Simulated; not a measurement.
# CrSe₂ (C2/m): moments, gap and shell filling against U

Geometry: a structure from the Materials Project; nothing is relaxed.

Common settings: LDA, 11×11×3 k mesh, Fermi–Dirac smearing of 0.1 eV. PAW means the program on its default frozen-core files; LAPW is all-electron LAPW. Site moments are integrated in spheres about the atoms, whose radii differ between the methods.

The reference run was typed so:

```yaml
crystal:
  lattice:
    - [2.9961682516, -1.72888699, 0.0]
    - [2.9961682516, 1.72888699, 0.0]
    - [-0.9536958509, 0.0, 11.7376397644]
  atoms:
    - { symbol: Cr, position: [0.0, 0.0, 0.0], spin: 3.0 }
    - { symbol: Se, position: [0.68672526, 0.68672526, 0.12704565] }
    - { symbol: Se, position: [0.31327474, 0.31327474, 0.87295435] }
magnetization:
  spin_polarized: true
kpoints:
  mp_grid: { grid: [11, 11, 3] }
scf:
  occupations: { method: fermi_dirac, width: 0.1 }
hamiltonian:
  xc: lda
  pseudopotentials: { kind: paw }
output:
  forces: true
  stress: true
  eigenvalues: true
  hubbard: { sites: [{ species: Cr, l: d }] }
  populations: true
```

Command: `dft run input.yaml --threads 2 --pin off --max-ram 6144MiB --backend cpu --events-out ev --progress --plain --runs-dir out`

The input for «U = 3 eV on Cr d» by LAPW differs from it in these lines, output keys apart:

```diff
-  pseudopotentials: { kind: paw }
+  pseudopotentials: { kind: all_electron, lapw: { basis_error: 0.001 } }
+  hubbard: { sites: [{ species: Cr, l: d, u_eff: 3 }] }
```

U is Dudarev's effective value on Löwdin-orthogonalised free-atom orbitals with fully localised double counting, unless a row says otherwise (a row with U and J takes Liechtenstein's form); the search for lower states is left at its default. Gaps are Kohn–Sham gaps on the k mesh over both spins.

Without U, PAW counts the shell on its file's own orbitals, so that entry can be offset from the others.

```tsv
run	largest site moment PAW (μB)	largest site moment LAPW (μB)	gap PAW (eV)	gap LAPW (eV)	Cr d electrons PAW	electrons LAPW	P PAW (GPa)	P LAPW (GPa)
no U	2.26	2.36	metal	metal	4.94	4.94	-3.4	-3.4
U = 3 eV on Cr d	2.85	2.98	metal	metal	4.88	4.89	-1.3	-1.3
U = 6 eV on Cr d	3.24	3.39	metal	metal	4.83	4.84	1.0	1.0
U = 8 eV on Cr d	?	–	metal	–	4.82	–	?	–
U = 6 eV on Cr d, around-mean-field double counting	1.79	1.88	metal	metal	4.88	4.88	-1.1	-1.1
```

**Question.** Give the missing entry: row "U = 8 eV on Cr d", column "P PAW (GPa)".

**Answer.** 2.5.

**Question.** Fill in "largest site moment PAW (μB)" for the row "U = 8 eV on Cr d".

**Answer.** 3.45.

**Question.** Give the eigenvalues of the occupation matrix of Cr1 d for «U = 3 eV on Cr d» by LAPW.

**Answer.** Majority spin: 0.60, 0.60, 0.94, 0.94, 0.96. Minority spin: 0.08, 0.08, 0.08, 0.30, 0.30.

The PAW files were made with PBE; the program remakes their cores once for the run's functional and then keeps them frozen. In at least one run the program's final test of stability wasn't made or came to no verdict. None of this fixes the real material's magnetic order: only patterns that fit the cell were computed, at zero temperature, with a functional that can overstate moments.

Cost: 11 timed runs behind this (inputs of 3 atoms) took 67 s to 29 min of wall time each (median 6.6 min), on 2 threads of Arm Neoverse N1 or Intel Xeon Platinum 8488C (Sapphire Rapids). The hosts were shared with other jobs. The program was a development build.
